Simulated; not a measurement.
Clean, relaxed (110) surface of BAs, space group F-43m (No. 216) (top face towards +c; atoms held fixed, by place in the list: 1, 2, 3, 4):

```
CELL_PARAMETERS angstrom
3.38268 0.00000 0.00000
0.00000 4.78383 0.00000
0.00000 0.00000 23.76536
ATOMIC_POSITIONS crystal
B 0.50000 0.50000 0.35766
As 0.00000 0.25000 0.35766
B 0.00000 0.00000 0.42883
As 0.50000 0.75000 0.42883
B 0.50000 0.49345 0.49986
As 0.00000 0.24603 0.50047
B 0.00000 0.99964 0.57268
As 0.50000 0.75323 0.57123
B 0.50000 0.43815 0.62698
As 0.00000 0.23089 0.65021
```

These are results of DFT r2SCAN, scalar-relativistic, plane waves, PAW, not measurements. Cutoff 500 eV; k points 8×6×1 on the computed 10-atom cell (Γ-centred); Gaussian smearing, width 0.05 eV; no spin polarisation. The cell repeats along c with a dipole correction in the vacuum.

With the adsorbate the run is spin-polarised, so any moments that the slab's own atoms take up count into E_ads.

Ru (atom) is adsorbed on the top face, one adsorbate per 16.2 Å², and relaxed from 2 starting sites (fractions of a and b). E_ads counts from the clean slab and the free adsorbate (spin-polarised where it has unpaired electrons); negative means bound. Heights count from the highest slab atom after relaxation. Δp counts per cell along +c. Bonded neighbours lie within 1.25 times the sum of covalent radii (1.35 for H) and, on that scale, within 12 % of the closest. With the adsorbate the cell is lengthened along c to keep the vacuum.

```tsv
start	ends at	E_ads (eV)	height (Å)	shortest contact	Δp (e·Å)
top (As) at (0.00, 0.23)	(0.00, 0.57), 3 bonded neighbours (As and B), largest slab move 0.9 Å	-4.90	0.79	Ru–B 2.00 Å	+0.075
hollow (As-B-As) at (0.50, 0.97)	(0.50, 0.86), 1 bonded neighbour (B), largest slab move 0.6 Å	-4.00	1.05	Ru–B 2.00 Å	+0.096
```

Among the sites tried, the lowest end comes from the top (As) at (0.00, 0.23) start; other sites may lie lower.

Each end is the local minimum or symmetric point that its start leads to. The slab is only 6.8 Å thick, so the energies aren't converged with thickness.

The ends differ in their magnetic moment (0.5, 1.8 μB a cell), so part of the order can come from the spin state that each run reached.

The state reached may not be the lowest one.

Wall-clock times, where recorded: r2SCAN cell relaxation (2 atoms), 7.4 s on 2 threads; r2SCAN single point, 9 min on 8 threads; r2SCAN relaxation (3 runs, 10 to 11 atoms), 4.9 to 36 min each on 4 threads. They ran on various Intel Xeon processors (where recorded). Launch command of the longest: `dft run input.yaml --threads 4 --pin off --max-ram 10240MiB --backend cpu --events-out ev --progress --plain --runs-dir out`. This isn't a like-for-like benchmark. Some hosts were shared, and the program was a development build.
